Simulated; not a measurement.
Computed with DFT PBE, scalar-relativistic, plane waves, PAW. All cells share a 420 eV cutoff and Γ-centred k meshes spaced at most about 0.3 Å⁻¹ (about 0.25 or finer for metals, 2π included). No spin polarisation.

Each guess is relaxed in cell and atoms at zero pressure, on a coarse mesh first where it starts far from rest and then on a converged one. The steps can't lower the symmetry of the start, but it can rise. Energies are static (0 K, no zero-point motion).

Two unrelaxed guesses for YB4:

Guess 1.

```cif
data_structure
_symmetry_space_group_name_H-M 'P-43m'
_symmetry_Int_Tables_number 215
_cell_length_a 3.9068
_cell_length_b 3.9068
_cell_length_c 3.9068
_cell_angle_alpha 90.000
_cell_angle_beta 90.000
_cell_angle_gamma 90.000
_cell_volume 59.63
loop_
_atom_site_label
_atom_site_type_symbol
_atom_site_symmetry_multiplicity
_atom_site_Wyckoff_symbol
_atom_site_fract_x
_atom_site_fract_y
_atom_site_fract_z
_atom_site_occupancy
Y1 Y 1 a 0.00000 0.00000 0.00000 1
B1 B 4 e 0.25000 0.25000 0.25000 1
```

Guess 2.

```cif
data_structure
_symmetry_space_group_name_H-M 'P6/mmm'
_symmetry_Int_Tables_number 191
_cell_length_a 3.7977
_cell_length_b 3.7977
_cell_length_c 3.8108
_cell_angle_alpha 90.000
_cell_angle_beta 90.000
_cell_angle_gamma 120.000
_cell_volume 47.60
loop_
_atom_site_label
_atom_site_type_symbol
_atom_site_symmetry_multiplicity
_atom_site_Wyckoff_symbol
_atom_site_fract_x
_atom_site_fract_y
_atom_site_fract_z
_atom_site_occupancy
Y1 Y 1 a 0.00000 0.00000 0.00000 1
B1 B 1 b 0.00000 0.00000 0.50000 1
B2 B 3 f 0.50000 0.00000 0.00000 1
```

Question: Where do they end, and which end is lower?

Answer: Guess 1 ends lower, by 1.34 eV/atom. Guess 1: P-43m at 11.9 Å³/atom → P-43m at 13.9 Å³/atom; Guess 2: P6/mmm at 9.5 Å³/atom → P6/mmm at 20.3 Å³/atom. Counting B atoms around Y (those within 1.25 times the shortest such distance or 1.15 times the sum of covalent radii, 1.27 where that leaves under three), the end of guess 1 has Y 4 and the end of guess 2 has Y 8. The end of guess 1 holds B–B units of three or more atoms (shortest 1.71 Å); in the end of guess 2 the shortest B–B distance is 2.41 Å. End of guess 1. Conventional cell: a = 4.107 Å. Y has 4 B at 2.51 Å; B has 3 B at 1.71 Å and 1 Y at 2.51 Å. End of guess 2. Conventional cell: a = 4.818 Å, c = 5.044 Å. Y has 8 B at 2.41–2.52 Å; B on a site of symmetry 6/mmm is surrounded by 2 Y at 2.52 Å; around B on a site of symmetry mmm lie 4 B at 2.41 Å and 2 Y at 2.41 Å.

Ends held by symmetry can be saddle points. Neither end is the lowest form computed: that has space group P4/mbm (No. 127), is reached from a Materials Project cell and lies 1.67 eV/atom below the better end. Even the lowest of the cells shown lies +1.07 eV/atom against the elements. Some structure types and database cells were kept out of the candidates from the start, so a known form may be missing.
